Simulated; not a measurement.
HBr: one atom moved over a plane

Theory: DFT PBEsol, scalar-relativistic, plane waves, PAW. Settings: plane waves to 420 eV, k-mesh 6×6×4 (Γ-centred), Gaussian smearing 0.05 eV. No spin polarisation. Energies are free energies at this smearing, counted from the undisturbed cell; pressure is positive in compression.

The undisturbed cell (as given, not relaxed at this level; it stands at 2.7 GPa, and it needn't be the usual structure):

```
H Br
1.0
     3.06000   -2.72000    0.00000
     3.06000    2.72000    0.00000
     0.00000    0.00000    5.61400
H Br
2 2
Direct
  0.92500 0.07500 0.82100
  0.07500 0.92500 0.32100
  0.75000 0.25000 0.00000
  0.25000 0.75000 0.50000
```

The cell holds molecules and no dispersion correction was added, so their binding is poorly described.

Atom 3 (Br) is moved by p along (1.000, 0.000, 0.000) and q along (0.000, 1.000, 0.000) (Å), all else fixed. Points are written (p, q).

Energy above the undisturbed cell in eV/cell (a dash: not computed):

```csv
p \ q,-0.600,-0.300,0.000,0.300,0.600
-0.600,?,0.18,0.04,0.50,1.21
-0.300,?,0.73,-0.02,0.24,0.97
0.000,?,1.07,0.00,0.15,0.88
0.300,?,0.73,-0.02,0.24,0.97
0.600,?,0.18,0.04,0.50,1.21
```

Task: Fill in the withheld energies.

Result: (-0.600, -0.600): 0.93; (-0.300, -0.600): 2.54; (0.000, -0.600): 3.45; (0.300, -0.600): 2.54; (0.600, -0.600): 0.93.

Time and hardware: 15 of the runs behind this (PBEsol single point; inputs of 4 atoms) took 4.3 to 12 s of wall time each (median 8.4 s), on one thread of Arm Neoverse V1. Launch command: `dft run input.yaml --threads 1 --pin off --max-ram 2560MiB --backend cpu --events-out ev --progress --plain --runs-dir out`. The hosts were shared with other jobs. The program was a development build.
